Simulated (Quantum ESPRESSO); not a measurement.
# CaIn (Pm-3m) in Quantum ESPRESSO: reference runs, part 2 of 2

Quantum ESPRESSO 7.5.

### 3 Single point, PBE (atoms moved at random, drawn with an rms of 0.05 Å)

The input, pw.in:

```
&CONTROL
  calculation = 'scf'
  prefix = 'pwscf'
  outdir = './tmp'
  pseudo_dir = './pseudo'
  tprnfor = .true.
  tstress = .true.
  disk_io = 'nowf'
/
&SYSTEM
  ibrav = 0
  nat = 2
  ntyp = 2
  ecutwfc = 55
  ecutrho = 440
  nbnd = 18
  occupations = 'smearing'
  smearing = 'fd'
  degauss = 0.00367493
/
&ELECTRONS
  conv_thr = 4d-10
  electron_maxstep = 120
  mixing_beta = 0.5
/
ATOMIC_SPECIES
In   114.8180 In.pbe-dn-rrkjus_psl.0.2.2.UPF
Ca    40.0780 Ca_pbe_v1.uspp.F.UPF
CELL_PARAMETERS angstrom
   3.8433653200    0.0000000000    0.0000000000
   0.0000000000    3.8433653200    0.0000000000
   0.0000000000    0.0000000000    3.8433653200
ATOMIC_POSITIONS crystal
In     0.5064090000    0.5068880000    0.5131340000
Ca     0.0037770000   -0.0016230000   -0.0016000000
K_POINTS automatic
7 7 7 0 0 0
```

Potentials or basis: SSSP 1.3 efficiency PBE.

Started as:

```
$ OMP_NUM_THREADS=1 pw.x -in pw.in > pw.out
```

pw.out:

```text
This program is part of the open-source Quantum ESPRESSO suite
     for quantum simulation of materials; please cite
         "P. Giannozzi et al., J. Phys.:Condens. Matter 21 395502 (2009);
         "P. Giannozzi et al., J. Phys.:Condens. Matter 29 465901 (2017);
         "P. Giannozzi et al., J. Chem. Phys. 152 154105 (2020);
     in publications or presentations arising from this work. More details at

     file In.pbe-dn-rrkjus_psl.0.2.2.UPF: wavefunction(s)  5S renormalized

     G-vector sticks info
     --------------------
     sticks:   dense  smooth     PW     G-vecs:    dense   smooth      PW
     Sum        1861     933    277                59757    21079    3407

     Using Slab Decomposition

     bravais-lattice index     =            0
     lattice parameter (alat)  =       7.2629  a.u.
     unit-cell volume          =     383.1172 (a.u.)^3
     number of atoms/cell      =            2
     number of atomic types    =            2
     number of electrons       =        23.00
     number of Kohn-Sham states=           18
     kinetic-energy cutoff     =      55.0000  Ry
     charge density cutoff     =     440.0000  Ry
     scf convergence threshold =      4.0E-10
     mixing beta               =       0.5000
     number of iterations used =            8  plain     mixing
     Exchange-correlation= SLA  PW   PBE  PBE
                           (   1   4   3   4   0   0   0)

     celldm(1)=   7.262908  celldm(2)=   0.000000  celldm(3)=   0.000000
     celldm(4)=   0.000000  celldm(5)=   0.000000  celldm(6)=   0.000000

     crystal axes: (cart. coord. in units of alat)
               a(1) = (   1.000000   0.000000   0.000000 )
               a(2) = (   0.000000   1.000000   0.000000 )
               a(3) = (   0.000000   0.000000   1.000000 )

     reciprocal axes: (cart. coord. in units 2 pi/alat)
               b(1) = (  1.000000  0.000000  0.000000 )
               b(2) = (  0.000000  1.000000  0.000000 )
               b(3) = (  0.000000  0.000000  1.000000 )

     PseudoPot. # 1 for In read from file:
     In.pbe-dn-rrkjus_psl.0.2.2.UPF
     Pseudo is Ultrasoft + core correction, Zval = 13.0
     Generated using "atomic" code by A. Dal Corso  v.5.0.99 svn rev. 10869
     Using radial grid of 1241 points,  6 beta functions with:
                l(1) =   0
                l(2) =   0
                l(3) =   1
                l(4) =   1
                l(5) =   2
                l(6) =   2
     Q(r) pseudized with 0 coefficients

     PseudoPot. # 2 for Ca read from file:
     Ca_pbe_v1.uspp.F.UPF
     Pseudo is Ultrasoft + core correction, Zval = 10.0
     Generated by new atomic code, or converted to UPF format
     Using radial grid of  845 points,  6 beta functions with:
                l(1) =   0
                l(2) =   0
                l(3) =   1
                l(4) =   1
                l(5) =   2
                l(6) =   2
     Q(r) pseudized with  8 coefficients,  rinner =    1.500   1.500   1.500
                                                       1.500   1.500

     atomic species   valence    mass     pseudopotential
     In               13.00   114.81800     In( 1.00)
     Ca               10.00    40.07800     Ca( 1.00)

     No symmetry found

   Cartesian axes

     site n.     atom                  positions (alat units)
         1        In     tau(   1) = (   0.5064090   0.5068880   0.5131340  )
         2        Ca     tau(   2) = (   0.0037770  -0.0016230  -0.0016000  )

     number of k points=   172  Fermi-Dirac smearing, width (Ry)=  0.0037

     Number of k-points >= 100: set verbosity='high' to print them.

     Dense  grid:    59757 G-vectors     FFT dimensions: (  50,  50,  50)

     Smooth grid:    21079 G-vectors     FFT dimensions: (  36,  36,  36)

     Initial potential from superposition of free atoms

     starting charge      22.9908, renormalised to      23.0000
     Starting wfcs are   19 randomized atomic wfcs

     Self-consistent Calculation

     iteration #  1     ecut=    55.00 Ry     beta= 0.50
     Davidson diagonalization with overlap
     ethr =  1.00E-02,  avg # of iterations =  2.9

     Threshold (ethr) on eigenvalues was too large:
     Diagonalizing with lowered threshold

     Davidson diagonalization with overlap
     ethr =  6.09E-05,  avg # of iterations =  6.4

     total energy              =    -219.83546848 Ry
     estimated scf accuracy    <       0.01659287 Ry

     iteration #  2     ecut=    55.00 Ry     beta= 0.50
     Davidson diagonalization with overlap
     ethr =  7.21E-05,  avg # of iterations =  2.0
[... 4 lines left out ...]
     iteration #  3     ecut=    55.00 Ry     beta= 0.50
     Davidson diagonalization with overlap
     ethr =  6.15E-06,  avg # of iterations =  3.7

     total energy              =    -219.83959510 Ry
     estimated scf accuracy    <       0.00034041 Ry

     iteration #  4     ecut=    55.00 Ry     beta= 0.50
     Davidson diagonalization with overlap
     c_bands:  1 eigenvalues not converged
     c_bands:  1 eigenvalues not converged
     ethr =  1.48E-06,  avg # of iterations =  2.6

     total energy              =    -219.83963397 Ry
     estimated scf accuracy    <       0.00001357 Ry

     iteration #  5     ecut=    55.00 Ry     beta= 0.50
     Davidson diagonalization with overlap
     ethr =  5.90E-08,  avg # of iterations =  4.3

     total energy              =    -219.83964480 Ry
     estimated scf accuracy    <       0.00000281 Ry
[... 19 lines left out ...]
     total energy              =    -219.83964524 Ry
     estimated scf accuracy    <          9.3E-09 Ry

     iteration #  9     ecut=    55.00 Ry     beta= 0.50
     Davidson diagonalization with overlap
     ethr =  4.06E-11,  avg # of iterations =  2.2

     End of self-consistent calculation

     Number of k-points >= 100: set verbosity='high' to print the bands.

     the Fermi energy is     8.3364 ev

!    total energy              =    -219.83964525 Ry
     estimated scf accuracy    <          3.6E-10 Ry
     smearing contrib. (-TS)   =      -0.00087390 Ry
     internal energy E=F+TS    =    -219.83877134 Ry

     The total energy is F=E-TS. E is the sum of the following terms:
     one-electron contribution =     -79.16711778 Ry
     hartree contribution      =      52.63889670 Ry
     xc contribution           =     -59.53838073 Ry
     ewald contribution        =    -133.77216953 Ry

     convergence has been achieved in   9 iterations

     Forces acting on atoms (cartesian axes, Ry/au):

     atom    1 type  1   force =    -0.00104584   -0.00337679   -0.00582155
     atom    2 type  2   force =     0.00104584    0.00337679    0.00582155

     Total force =     0.009632     Total SCF correction =     0.000003

     Computing stress (Cartesian axis) and pressure

          total   stress  (Ry/bohr**3)                   (kbar)     P=        5.16
   0.00003641   0.00000051   0.00000088            5.36        0.08        0.13
   0.00000051   0.00003547   0.00000284            0.08        5.22        0.42
   0.00000088   0.00000284   0.00003342            0.13        0.42        4.92

=------------------------------------------------------------------------------=
   JOB DONE.
=------------------------------------------------------------------------------=
```

Run time: 1.8 min. Hardware: 1 thread of Arm Neoverse V2, shared host; peak memory 0.36 GiB.

Results:

```yaml
Free_energy: -2991.0707 eV
Pressure: 0.5 GPa
Largest_force: 0.175 eV/Å
Band_gap_on_the_k_mesh: none (metal or under the smearing width)
```

Forces on the atoms (eV/Å):
```
In  -0.027 -0.087 -0.150
Ca   0.027  0.087  0.150
```
